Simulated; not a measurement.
# A point defect in AlAs: Al vacancy

The task here is to estimate one member of a computed series from the others.

Computed with an electronic-structure code (DFT PBE, scalar-relativistic, plane waves, PAW, unless a step's input says otherwise).

2 further runs of the same task are left out: 2 set aside as unsound or not needed.

### The structure to begin with

It takes space group P6_3mc (No. 186, hexagonal). Conventional cell: a = 4.042 Å, b = 4.042 Å, c = 6.641 Å, α = 90.00°, β = 90.00°, γ = 120.00°. Al (site symmetry 3m) has 4 As at 2.48 to 2.49 Å as nearest neighbours. As (site symmetry 3m) has 4 Al at 2.48 to 2.49 Å as nearest neighbours.

As a file:

```xyz
4
Lattice="4.0417 0.0000 0.0000 -2.0209 3.5002 0.0000 0.0000 0.0000 6.6409" Properties=species:S:1:pos:R:3 pbc="T T T"
Al    0.0000    2.3335    0.0046
Al    2.0209    1.1667    3.3251
As    0.0000    2.3335    2.4924
As    2.0209    1.1667    5.8129
```

It goes back to an entry of the Materials Project, which need not be the stable form.

It is the result of an earlier relaxation at this level (volume 23.49 Å³/atom; gap on the mesh: 1.69 eV).

The host's static dielectric tensor, from an earlier linear-response run, has a mean of 11.51.

The perfect supercell (rows 0 -2 -1; -2 0 -1; 2 2 -1 in vectors of this cell) comes from an earlier run at this level (48 atoms, E(σ→0) -129470.5101 eV, gap 2.06 eV on its own mesh).

Set-up of the first run:

input.yaml

```yaml
crystal:
  lattice:
    - [4.0417013469, -7.0004320818, -6.6409347279]
    - [-8.0834026938, 0.0, -6.6409347279]
    - [4.0417013469, 7.0004320818, -6.6409347279]
  atoms:
    - { symbol: Al, position: [0.3331030399, 0.4997697066, 0.1664363733] }
    - { symbol: Al, position: [0.9997697066, 0.6664363733, 0.3331030399] }
    - { symbol: Al, position: [0.4997697066, 0.1664363733, 0.3331030399] }
    - { symbol: Al, position: [0.4997697066, 0.6664363733, 0.8331030399] }
    - { symbol: Al, position: [0.1664363733, 0.3331030399, 0.4997697066] }
    - { symbol: Al, position: [0.8331030399, 0.9997697066, 0.1664363733] }
    - { symbol: Al, position: [0.1664363733, 0.8331030399, 0.9997697066] }
    - { symbol: Al, position: [0.8331030399, 0.4997697066, 0.6664363733] }
    - { symbol: Al, position: [0.6664363733, 0.3331030399, 0.9997697066] }
    - { symbol: Al, position: [0.3331030399, 0.9997697066, 0.6664363733] }
    - { symbol: Al, position: [0.9997697066, 0.1664363733, 0.8331030399] }
    - { symbol: Al, position: [0.6664363733, 0.4997697066, 0.3331030399] }
    - { symbol: Al, position: [0.3331030399, 0.1664363733, 0.9997697066] }
    - { symbol: Al, position: [0.9997697066, 0.3331030399, 0.1664363733] }
    - { symbol: Al, position: [0.4997697066, 0.8331030399, 0.1664363733] }
    - { symbol: Al, position: [0.4997697066, 0.3331030399, 0.6664363733] }
    - { symbol: Al, position: [0.1664363733, 0.9997697066, 0.3331030399] }
    - { symbol: Al, position: [0.8331030399, 0.6664363733, 0.9997697066] }
    - { symbol: Al, position: [0.1664363733, 0.4997697066, 0.8331030399] }
    - { symbol: Al, position: [0.8331030399, 0.1664363733, 0.4997697066] }
    - { symbol: Al, position: [0.6664363733, 0.9997697066, 0.8331030399] }
    - { symbol: Al, position: [0.3331030399, 0.6664363733, 0.4997697066] }
    - { symbol: Al, position: [0.9997697066, 0.8331030399, 0.6664363733] }
    - { symbol: As, position: [0.5415636267, 0.7082302934, 0.3748969601], spin: 0.25 }
    - { symbol: As, position: [0.2082302934, 0.3748969601, 0.0415636267] }
    - { symbol: As, position: [0.8748969601, 0.5415636267, 0.2082302934] }
    - { symbol: As, position: [0.3748969601, 0.0415636267, 0.2082302934] }
    - { symbol: As, position: [0.3748969601, 0.5415636267, 0.7082302934] }
    - { symbol: As, position: [0.0415636267, 0.2082302934, 0.3748969601] }
    - { symbol: As, position: [0.7082302934, 0.8748969601, 0.0415636267] }
    - { symbol: As, position: [0.0415636267, 0.7082302934, 0.8748969601] }
    - { symbol: As, position: [0.7082302934, 0.3748969601, 0.5415636267] }
    - { symbol: As, position: [0.5415636267, 0.2082302934, 0.8748969601] }
    - { symbol: As, position: [0.2082302934, 0.8748969601, 0.5415636267] }
    - { symbol: As, position: [0.8748969601, 0.0415636267, 0.7082302934] }
    - { symbol: As, position: [0.5415636267, 0.3748969601, 0.2082302934] }
    - { symbol: As, position: [0.2082302934, 0.0415636267, 0.8748969601] }
    - { symbol: As, position: [0.8748969601, 0.2082302934, 0.0415636267] }
    - { symbol: As, position: [0.3748969601, 0.7082302934, 0.0415636267] }
    - { symbol: As, position: [0.3748969601, 0.2082302934, 0.5415636267] }
    - { symbol: As, position: [0.0415636267, 0.8748969601, 0.2082302934] }
    - { symbol: As, position: [0.7082302934, 0.5415636267, 0.8748969601] }
    - { symbol: As, position: [0.0415636267, 0.3748969601, 0.7082302934] }
    - { symbol: As, position: [0.7082302934, 0.0415636267, 0.3748969601], spin: 0.25 }
    - { symbol: As, position: [0.5415636267, 0.8748969601, 0.7082302934], spin: 0.25 }
    - { symbol: As, position: [0.2082302934, 0.5415636267, 0.3748969601] }
    - { symbol: As, position: [0.8748969601, 0.7082302934, 0.5415636267], spin: 0.25 }
  host:
    lattice:
      - [4.0417013469, 0.0, 0.0]
      - [-2.0208506734, 3.5002160409, 0.0]
      - [0.0, 0.0, 6.6409347279]
    atoms:
      - { symbol: Al, position: [0.3333333333, 0.6666666667, 0.0006908802] }
      - { symbol: Al, position: [0.6666666667, 0.3333333333, 0.5006908802] }
      - { symbol: As, position: [0.3333333333, 0.6666666667, 0.3753091198] }
      - { symbol: As, position: [0.6666666667, 0.3333333333, 0.8753091198] }
basis:
  ecutwfc: 420
  xc_grid: 2
kpoints:
  mp_grid: { grid: [2, 2, 2], shift: [0.5, 0.5, 0.5] }
hamiltonian:
  xc: pbe
scf:
  occupations: { method: gaussian, width: 0.01 }
output:
  forces: true
  stress: false
  eigenvalues: true
  populations: true
  charged_corrections:
    defect_position: [0.66643637, 0.83310304, 0.49976971]
    epsilon: [[11.2458, 0.0, 0.0], [0.0, 11.2458, 0.0], [0.0, 0.0, 12.0309]]
magnetization:
  spin_polarized: true
relax:
  adjacent_minimum: "off"
  f_tol: 0.025
  max_steps: 45
```

Started as:

```sh
> dft run input.yaml --threads 4 --pin off --max-ram 6144MiB --backend cpu --events-out ev --progress --plain --runs-dir out
```

Among the steps run: Relaxing the defect, charge 0; More of the same log: Al vacancy (site b), charge +0, atoms relaxed at the host's cell; Charge state -1; Charge state -2; More of the same log: Al vacancy (site b), charge -2, atoms relaxed at the host's cell; Charge state -3.

One of the session's tables, all rows but one given; the rest of the session is left out.

It belongs to the step «Putting the energies together». 

```
charge  E(defect cell) - E(host) (eV)  image and alignment correction (eV)  over the neutral state, Fermi level at the valence top (eV)  formation energy (eV)  moment over the host's (μB)
     0                        541.632                                0.000                                                        0.000                   4.13                         1.00
    -1                              ?                                    ?                                                            ?                      ?                            ?
    -2                        553.583                                1.018                                                        0.802                   4.93                         1.00
    -3                        559.714                                1.927                                                        1.760                   5.89                         0.00
```

Q: Estimate the row for charge = -1 from the others.

Worked estimate for «E(defect cell) - E(host) (eV)». A straight line through the neighbours (0, 541.632) and (-2, 553.583) gives 541.632 + (553.583 − 541.632) × (-1 − 0) / (-2 − 0) = 547.607; a parabola fitted to 3 rows on both sides gives 547.556.

The run gave: E(defect cell) - E(host) (eV): 547.523; image and alignment correction (eV): 0.380; over the neutral state, Fermi level at the valence top (eV): 0.188; formation energy (eV): 4.32; moment over the host's (μB): 2.00. In «E(defect cell) - E(host) (eV)» the line misses by +0.084 and the parabola by +0.033.

Atoms are taken from and returned to the elements' standard states: Al -537.504 eV an atom at this level. Charged cells are corrected for image charges with the static dielectric tensor and aligned with the host's potential at far atoms (dft place-levels); the valence top of the host lies at 6.083 eV on the runs' scale, and no band-filling term is added.

To keep in mind: Some runs ended without the moments they were started with. Warnings in the runs' records: seeded moment not kept, field response mesh resolution.

Timing: 7 of the runs behind this took 6.9 s to 7.1 min of wall time each (median 3.6 min), on 4 threads of Arm Neoverse V1 (where recorded). Among them: PBE single point (48 atoms), 35 s; PBE phonon run, 61 s; PBE relaxation (4 runs, 47 atoms), 3.6 to 7.1 min each. The times give a sense of scale, and aren't a controlled comparison. Some machines were shared, and the program was a development build.
